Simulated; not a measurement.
## Ag2O

Computed with an electronic-structure code (plane waves, PAW, 420 eV cutoff): PBE, scalar-relativistic, no spin polarisation, Γ-centred 12×12×8 mesh, 0.05 eV Gaussian smearing; PAW files: the program's generated set soft_2.

```
Ag O
1.0
     3.19006    0.00000    0.00000
    -1.59503    2.76267    0.00000
     0.00000    0.00000    4.99536
Ag O
2 1
Direct
  0.33333 0.66667 0.28875
  0.66667 0.33333 0.71125
  0.00000 0.00000 0.00000
```

The chain of runs began from a cell as deposited in COD, expanded in volume. Of that entry: the entry's cell lengths or inner coordinates differ somewhat from later room-temperature determinations. The relaxed cell keeps the space group but stands far from the database's in volume, proportions or bond lengths, so the results may not describe the measured structure. The database's entry of this formula in the relaxed cell's space group, P-3m1, has axes of 3.072 × 3.072 × 4.941 Å and 13.46 Å³/atom (1963), the relaxed one 3.190 × 3.190 × 4.995 Å and 14.67.

The cell above was scaled in volume, and shape and atoms were relaxed at each volume within its symmetry. Energies are counted from the cell above.

```json
{"V (Å³/atom)": "14.09", "ΔE (meV/atom)": "7.2", "P (GPa)": "4.1"}
{"V (Å³/atom)": "14.38", "ΔE (meV/atom)": "1.7", "P (GPa)": "1.9"}
{"V (Å³/atom)": "14.67", "ΔE (meV/atom)": "0.0", "P (GPa)": "0.0"}
{"V (Å³/atom)": "14.97", "ΔE (meV/atom)": "1.6", "P (GPa)": "-1.7"}
{"V (Å³/atom)": "15.26", "ΔE (meV/atom)": "5.8", "P (GPa)": "-3.0"}
```

Q: What do the points give for the equilibrium volume, the bulk modulus and its pressure derivative (third-order Birch–Murnaghan)?

A: V0 = 14.67 Å³/atom, B0 = 87 GPa, B0′ isn't fixed: the energies give 7.1, and a fit of the pressures differs by over 0.35.

B0·V0 = 87.4 GPa × 14.67 Å³ = 8.00 eV/atom sets the scale: near the minimum ΔE ≈ ½ B0 V0 x², with x = V/V0 − 1, and a pressure of 0.9 GPa squeezes the volume by about 1 %. At the ends of the curve: x = −4.0 % predicts 6.4 meV/atom and the run gives 7.2; x = +4.0 % predicts 6.4 meV/atom and the run gives 5.8. Compression costs more and expansion less than the parabola says, since the crystal stiffens as it shrinks; B0′ measures that. The run is a metal.

Wall time of the runs with 3 atoms in the input, where recorded: PBE fixed-volume relaxation (4 runs), 13 to 15 s each; PBE single point, 22 s. They ran on 2 threads of Arm Neoverse V2. Launch command: `dft run input.yaml --threads 2 --pin off --max-ram 2662MiB --backend cpu --events-out ev --progress --plain --runs-dir out`. This isn't a like-for-like benchmark. The hosts were shared, and the program was a development build.
